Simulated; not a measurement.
CrCuSe2:

```
Se Cu Cr
1.0
     1.83800    1.06117    6.45667
    -1.83800    1.06117    6.45667
     0.00000   -2.12234    6.45667
Se Cu Cr
2 1 1
Direct
  0.26100 0.26100 0.26100
  0.73900 0.73900 0.73900
  0.85600 0.85600 0.85600
  0.00000 0.00000 0.00000
```

A run of the program on this cell left the log below. Logs are shortened: lines on timing, memory, paths and dates and some standing lists are left out, and cuts for length are marked.

```text
Warning: RAYON_NUM_THREADS=4 ignored (pool sized by the plan → 4); use --threads N
LAPW: plane waves up to 9.601 Å⁻¹, error target 2.0e-3 eV per atom; small_component_spin mean_spin; Cr in spheres of 1.147 Å, 14 of its electrons in bands, Dirac shells []; Cu in spheres of 1.147 Å, 19 of its electrons in bands, Dirac shells []; Se in spheres of 1.119 Å, 24 of its electrons in bands, Dirac shells [] (how accurate: hamiltonian.pseudopotentials.lapw.basis_error, Limitations)
Engine: dft, x86_64-unknown-linux-gnu
Pseudopotentials: kind: all_electron
Pseudopotential: Se, LAPW, valence charge 24, lapw/all_electron/scalar/gaussian/Se, Koelling and Harmon's equation, gaussian nucleus
Pseudopotential: Cu, LAPW, valence charge 19, lapw/all_electron/scalar/gaussian/Cu, Koelling and Harmon's equation, gaussian nucleus
Pseudopotential: Cr, LAPW, valence charge 14, lapw/all_electron/scalar/gaussian/Cr, Koelling and Harmon's equation, gaussian nucleus
Functional definition: SPW92
  exchange = slater_x
  correlation = pw_c
Crystal: 4 atoms, lattice volume = 75.560 Å³
Basis set: ecut = 351.2043973535149 eV, 1129 PW (Γ), FFT grids on a1−a3, a2−a3, a3, exchange–correlation at level 2
[... 49 lines left out ...]
  E_kinetic    = 209733.099850
  E_xc         = -7661.092282
  E_electrostatic = -407658.917540  (all electrons and nuclei)
  E_smearing   = -0.004459  (= −TS)
  E_closure    = 0.000000  (closes the sum)
  E_atoms      = -205562.326647  (free atoms, spherical and without spin; not in F)
  Σ components = -205586.914430   (vs F -205586.914430, Δ=0.00e0)
  Basis errors (estimates in eV, not in F): energy 8.1e-4 per atom: plane waves 7.1e-4 (4.2e-4 summed), levels above the bands 2.4e-76, relativity 9.0e-9, radial functions 9.3e-5, core shells 8.6e-7; eigenvalues (radial functions only) 2.6e-6; not estimated: angular momenta, meshes, grids; target (lapw.basis_error) 2.0e-3; muffin-tin radii Cr 1.147 Å, Cu 1.147 Å, Se 1.119 Å
--- Forces (eV/Å), atoms counted from 1 ---
  atom   1  Se    -0.00000000    -0.00000000    -0.47556489
  atom   2  Se    -0.00000000    -0.00000000    -0.81718496
  atom   3  Cu     0.00000000     0.00000000     0.64236441
  atom   4  Cr     0.00000000     0.00000000     0.65036847
  max |Σ_I F_I| component: 1.70e-5 eV/Å
--- Stress (GPa, compression-positive) ---
       -5.227492      -0.000000      -0.000000
       -0.000000      -5.227492      -0.000000
       -0.000000      -0.000000      -7.146957
  P = ⅓ Tr σ = -5.8673 GPa (-58.673 kbar)
--- Band table (eV; the first three rows and the last of 170) ---
  k-point 0 ↑: bands = ["-196.1983", "-195.7955", "-136.2382", "-136.2382", "-136.2280", "-135.8426", "-135.8258", "-135.8258", "-100.1624", "-61.0109", "-58.1013", "-57.9615", "-57.9615", "-36.9977", "-36.9977", "-36.9904", "-36.9904", "-36.9821", "-36.6009", "-36.5918", "-36.5918", "-36.5731", "-36.5731", "-32.7157", "-32.6970", "-32.6970", "-3.5253", "-2.0728", "4.5950", "7.3622", "7.3622", "7.6001", "8.3184", "8.3184", "8.7637", "8.7637", "9.7047", "9.7103", "9.7103", "10.7799", "11.2342", "11.2342", "12.9138", "12.9138", "13.1564", "15.7334", "18.0433", "18.0433", "18.6534", "20.0333", "20.0333"]
  k-point 1 ↑: bands = ["-196.1983", "-195.7955", "-136.2382", "-136.2382", "-136.2280", "-135.8426", "-135.8258", "-135.8258", "-100.1624", "-61.0108", "-58.1013", "-57.9616", "-57.9615", "-36.9976", "-36.9975", "-36.9905", "-36.9904", "-36.9820", "-36.6008", "-36.5919", "-36.5919", "-36.5731", "-36.5730", "-32.7152", "-32.6991", "-32.6975", "-3.4119", "-2.0307", "4.7539", "7.0887", "7.3541", "7.5727", "8.1074", "8.3097", "8.7385", "8.7877", "9.5266", "9.6225", "9.7051", "10.7154", "10.9608", "11.2440", "12.2474", "12.7627", "14.0086", "16.3857", "17.6498", "18.4641", "18.8455", "19.2440", "20.0710"]
  k-point 2 ↑: bands = ["-196.1983", "-195.7955", "-136.2382", "-136.2382", "-136.2280", "-135.8426", "-135.8258", "-135.8258", "-100.1623", "-61.0105", "-58.1013", "-57.9617", "-57.9616", "-36.9976", "-36.9972", "-36.9905", "-36.9905", "-36.9819", "-36.6007", "-36.5919", "-36.5919", "-36.5731", "-36.5727", "-32.7141", "-32.7043", "-32.6986", "-3.0985", "-1.9233", "5.1913", "6.4303", "7.1850", "7.3130", "7.7838", "8.2851", "8.7013", "8.8506", "9.1405", "9.5165", "9.6344", "10.3673", "10.8038", "11.1111", "11.8160", "12.5255", "15.0275", "16.4497", "17.4819", "18.6697", "19.2287", "19.2914", "20.2321"]
  k-point 84 ↓: bands = ["-196.2013", "-195.8061", "-136.2423", "-136.2423", "-136.2309", "-135.8523", "-135.8393", "-135.8393", "-100.1646", "-58.1666", "-58.0859", "-57.9720", "-57.9720", "-37.0033", "-37.0032", "-36.9949", "-36.9949", "-36.9869", "-36.6155", "-36.6072", "-36.6072", "-36.5926", "-36.5925", "-30.0037", "-29.8988", "-29.8969", "-3.1746", "-2.3128", "6.0001", "6.7406", "7.5737", "7.7577", "8.5479", "8.6462", "8.7508", "9.3811", "9.4375", "10.0235", "10.3582", "12.0999", "12.3371", "12.9173", "13.6523", "14.2770", "16.0571", "16.6997", "17.6462", "18.4305", "19.2624", "19.3184", "20.1776"]
```

What input gives this log?

Band structure with LDA, collinear spin, ferromagnetic start. The files as run (others can give the same):

input.yaml
```yaml
crystal:
  lattice:
    - [1.838, 1.0611697948, 6.4566666667]
    - [-1.838, 1.0611697948, 6.4566666667]
    - [0.0, -2.1223395895, 6.4566666667]
  atoms:
    - { symbol: Se, position: [0.261, 0.261, 0.261] }
    - { symbol: Se, position: [0.739, 0.739, 0.739] }
    - { symbol: Cu, position: [0.856, 0.856, 0.856], spin: 0.6 }
    - { symbol: Cr, position: [0.0, 0.0, 0.0], spin: 3.0 }
kpoints:
  mp_grid: { grid: [9, 9, 9] }
  band_path:
    path:
      - [0.0, 0.0, 0.0]
      - [0.5, 0.0, 0.0]
      - [0.5, 0.1846745127, -0.1846745127]
    npoints: 12
scf:
  occupations: { method: fermi_dirac, width: 0.05 }
hamiltonian:
  xc: lda
  pseudopotentials: { kind: all_electron, lapw: { basis_error: 0.002 } }
magnetization:
  spin_polarized: true
output:
  forces: true
  stress: true
  eigenvalues: true
```

Potentials or basis: all-electron LAPW, scalar-relativistic.
Run with:
```sh
$ dft run input.yaml --threads 4 --pin off --max-ram 12288MiB --backend cpu --events-out ev --progress --plain --runs-dir out
```

Caveat: only a ferromagnetic start was run, and an antiferromagnetic order may lie lower in energy.

A run of the LDA band structure behind this (4 atoms in its input) needed 3.4 min of wall time on 4 threads of Intel Xeon at 2.5 GHz (Skylake/Cascade Lake), with a peak memory of 1.3 GiB. The host was shared with other jobs. The program was a development build.
